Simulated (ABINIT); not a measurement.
Crystal: LuN.

```
Lu N
1.0
     0.00000    2.38300    2.38300
     2.38300    0.00000    2.38300
     2.38300    2.38300    0.00000
Lu N
1 1
Direct
  0.00000 0.00000 0.00000
  0.50000 0.50000 0.50000
```

Base run:

- Program: ABINIT 10.8.3 (patched build)
- Functional: PBEsol
- Potentials or basis: JTH PAW PBE v2.0
- Cutoff: 844 eV
- k mesh: 10 × 10 × 10
- Occupations: fermi-dirac, width 0.05 eV
- Spin: no spin polarisation

Its results: band gap on the k mesh none (metal or under the smearing width); pressure -4.0 GPa.

Task: The run is repeated on the same cell with these changes: functional from PBEsol to PW91. What comes out?

Result: Band gap on the k mesh none (metal or under the smearing width); pressure 2.1 GPa.

PW91 binds less tightly than PBEsol, so the same cell stands under more pressure.

Caveats: the PAW data sets were made with another functional, which shifts forces and pressure a little.

Wall-clock times with 2 atoms in the input: PW91 single point, 2.8 min; PBEsol single point, 3.5 min. They ran on one thread of Intel Xeon Platinum 8488C (Sapphire Rapids). Each time covers all that its run computed. The hosts were shared, so the times are rough.
